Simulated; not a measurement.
Method: DFT PBE, scalar-relativistic, plane waves, PAW. All cells share a 420 eV cutoff and Γ-centred k meshes spaced at most 0.3 Å⁻¹ (0.19 for metals, 2π included).

These are static lattice energies at zero pressure. Larger cells and other orderings weren't all tried, so the list isn't exhaustive. For metals, differences of a few meV/atom aren't resolved. Spin–orbit coupling is left out. No run is spin-polarised.

(1) Which of these relaxed structures of RbSb2 is the lowest in energy?
A.

```cif
data_structure
_symmetry_space_group_name_H-M 'C2/m'
_symmetry_Int_Tables_number 12
_cell_length_a 14.1950
_cell_length_b 4.2366
_cell_length_c 8.7521
_cell_angle_alpha 90.000
_cell_angle_beta 104.080
_cell_angle_gamma 90.000
_cell_volume 510.52
loop_
_atom_site_label
_atom_site_type_symbol
_atom_site_symmetry_multiplicity
_atom_site_Wyckoff_symbol
_atom_site_fract_x
_atom_site_fract_y
_atom_site_fract_z
_atom_site_occupancy
Rb1 Rb 4 i 0.83471 0.00000 0.30451 1
Sb1 Sb 4 i 0.56343 0.00000 0.31149 1
Sb2 Sb 4 i 0.90543 0.00000 0.89242 1
```

B.

```cif
data_structure
_symmetry_space_group_name_H-M 'P4/nmm:1'
_symmetry_Int_Tables_number 129
_cell_length_a 5.7656
_cell_length_b 5.7656
_cell_length_c 7.5539
_cell_angle_alpha 90.000
_cell_angle_beta 90.000
_cell_angle_gamma 90.000
_cell_volume 251.11
loop_
_atom_site_label
_atom_site_type_symbol
_atom_site_symmetry_multiplicity
_atom_site_Wyckoff_symbol
_atom_site_fract_x
_atom_site_fract_y
_atom_site_fract_z
_atom_site_occupancy
Rb1 Rb 2 c 0.00000 0.50000 0.66006 1
Sb1 Sb 2 a 0.00000 0.00000 0.00000 1
Sb2 Sb 2 c 0.00000 0.50000 0.14799 1
```

## Answers

(1) A. The C2/m (No. 12) one; the other lies 76 meV/atom higher.

Cost: 4 of the runs behind this (PBE cell relaxation; inputs of 2 to 6 atoms) took 14 s to 8.6 min of wall time each, on 1 to 2 threads of Arm Neoverse V2 or Intel Xeon Platinum 8488C (Sapphire Rapids), where recorded. Launch command of the longest: `dft run input.yaml --threads 1 --pin off --max-ram 2560MiB --backend cpu --events-out ev --progress --plain --runs-dir out`. Some hosts were shared with other jobs. The program was a development build.
